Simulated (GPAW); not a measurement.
Write an ASE script for GPAW 26.7.0 that does the following.

```
Task                : Born charges
Functional          : C09-vdW
Potentials or basis : GPAW PAW data sets (gpaw-data 1.2.1)
Cutoff              : 510 eV
Basis               : pw
k mesh              : 4 × 4 × 4
Occupations         : fermi-dirac, width 0.01 eV
Spin                : no spin polarisation
Maxiter             : 150
Convergence         : density=1e-06 eigenstates=1e-09
Displacement        : 0.02
Relaxed first       : ions
```

The system is SnS.

```xyz
2
Lattice="0.0000 2.9000 2.9000 2.9000 0.0000 2.9000 2.9000 2.9000 0.0000" Properties=species:S:1:pos:R:3 pbc="T T T"
Sn    2.9000    2.9000    2.9000
S     0.0000    0.0000    0.0000
```

Measurements of this composition are mostly on another form, of space group No. 62.

The input as run:

run.py

```python
import json
import numpy as np
from ase import Atoms
from ase.constraints import FixSymmetry
from ase.io import write
from ase.optimize import BFGS
from ase.spacegroup import crystal
from phonopy import Phonopy
from phonopy.structure.atoms import PhonopyAtoms
from gpaw import GPAW, PW
from gpaw.berryphase import polarization_phase

# Sn 4b
# S 4a
atoms = crystal(['Sn', 'S'],
                basis=[[0.5, 0.0, 0.0],
                       [0.0, 0.0, 0.0]],
                spacegroup=225, setting=1,  # Fm-3m
                cellpar=[5.8, 5.8, 5.8, 90.0, 90.0, 90.0],
                primitive_cell=True)

calc = GPAW(mode=PW(510),
            xc={'name': 'C09-vdW', 'backend': 'libvdwxc'},
            kpts={'size': (4, 4, 4), 'gamma': True},
            occupations={'name': 'fermi-dirac', 'width': 0.01},
            nbands=19,
            convergence={'density': 1e-06, 'eigenstates': 1e-09},
            maxiter=150,
            txt='gpaw.txt')
atoms.calc = calc
atoms.set_constraint(FixSymmetry(atoms))
BFGS(atoms, trajectory='relax.traj', logfile='-').run(fmax=0.005, steps=40)
atoms.set_constraint()
energy = atoms.get_potential_energy()
forces = atoms.get_forces()
calc.write('gs.gpw')
write('result.traj', atoms)
print('Cell:', atoms.cell.cellpar().round(4))
print(atoms.get_scaled_positions().round(5))

n = len(atoms)
unit = PhonopyAtoms(symbols=atoms.get_chemical_symbols(), cell=atoms.cell[:], scaled_positions=atoms.get_scaled_positions())
ph = Phonopy(unit, supercell_matrix=np.eye(3, dtype=int), primitive_matrix=np.eye(3), symprec=1e-4)
ph.generate_displacements(distance=0.02, is_plusminus=True)
forces, phases = [], []
for i, move in enumerate(ph.dataset['first_atoms']):
    b = atoms.copy()
    b.positions[move['number']] += move['displacement']
    c = GPAW(mode=PW(510),
             xc={'name': 'C09-vdW', 'backend': 'libvdwxc'},
             kpts={'size': (4, 4, 4), 'gamma': True},
             occupations={'name': 'fermi-dirac', 'width': 0.01},
             nbands=19,
             convergence={'density': 1e-06, 'eigenstates': 1e-09},
             maxiter=150,
             symmetry='off',
             txt=f'disp-{i:02d}.txt')
    b.calc = c
    f = b.get_forces()
    forces.append(f - f.mean(axis=0))
    c.write('disp.gpw', 'all')
    phases.append(polarization_phase(gpw_wfs='disp.gpw')['phase_c'])
    print(move['number'], np.round(move['displacement'], 4), 'phases', phases[-1].round(5), flush=True)

# each pair of opposite moves, with its images under the space group
ops, cell, spos = ph.symmetry.symmetry_operations, atoms.cell[:].T, atoms.get_scaled_positions()
moves, dipoles = [[] for a in atoms], [[] for a in atoms]
for move, up, down in zip(ph.dataset['first_atoms'][::2], phases[::2], phases[1::2]):
    dphi = (up - down + np.pi) % (2 * np.pi) - np.pi
    dp = dphi @ atoms.cell[:] / (2 * np.pi)  # e A
    for w, t in zip(ops['rotations'], ops['translations']):
        x = w @ spos[move['number']] + t - spos
        b = np.linalg.norm(x - x.round(), axis=1).argmin()
        R = cell @ w @ np.linalg.inv(cell)
        moves[b].append(R @ move['displacement'] * 2)
        dipoles[b].append(R @ dp)
Z = np.array([np.linalg.lstsq(np.array(u), np.array(p), rcond=None)[0].T for u, p in zip(moves, dipoles)])  # Z[a, i, j] = dp_i / du_j
ph.forces = forces
ph.produce_force_constants()
ph.symmetrize_force_constants()
H = ph.force_constants.transpose(0, 2, 1, 3).reshape((3 * n, 3 * n))
rule = Z.sum(axis=0)
print('Sum of the charges:')
print(rule.round(4))
Z -= rule / n
for a in atoms:
    print(a.symbol)
    print(Z[a.index].round(3))
w = np.repeat(atoms.get_masses()**-0.5, 3)
omega2, modes = np.linalg.eigh(H * w * w[:, None])
nu = np.sign(omega2) * abs(omega2)**0.5 * 521.4709  # cm^-1
dipoles = np.einsum('aij,ajm->mi', Z, (modes * w[:, None]).reshape((n, 3, -1)))  # e / amu^0.5
optical = np.argsort(abs(omega2))[3:]
eps_ion = sum(np.outer(dipoles[m], dipoles[m]) / omega2[m] for m in optical) * 4 * np.pi * 14.399645 / atoms.get_volume()
for m in range(3 * n):
    print(f'{nu[m]:9.2f} cm^-1  IR {(dipoles[m]**2).sum():8.4f} e^2/amu')
print('Lattice part of the dielectric tensor:')
print(eps_ion.round(3))
json.dump({'Z': Z.tolist(), 'rule': rule.tolist(), 'nu': nu.tolist(), 'ir': (dipoles**2).sum(1).tolist(), 'eps_ion': eps_ion.tolist()},
          open('born.json', 'w'))
```

Potentials or basis: GPAW PAW data sets (gpaw-data 1.2.1), pw.

Launch:

```console
$ OMP_NUM_THREADS=1 python run.py
```

Results of the run:

| Property | Result |
| --- | --- |
| Band gap on the k mesh | 0.66 eV, direct |
| Born charges (mean of the diagonal) | Sn -43.37; S +43.37 e |
| Highest phonon frequency at Γ, LO-TO splitting left out | 0 cm⁻¹ |
| Most unstable mode | 34i cm⁻¹ |

Caveat: the k mesh is coarse (spacing up to 0.47 Å⁻¹), so the values aren't converged; some modes are imaginary; the LO-TO splitting is left out; spin-orbit coupling is left out, which moves the levels of the heavy elements.

Run time: 2 min on 1 thread of AMD EPYC 7B13 (Zen 3), with other jobs on the host, peak memory 0.49 GiB.
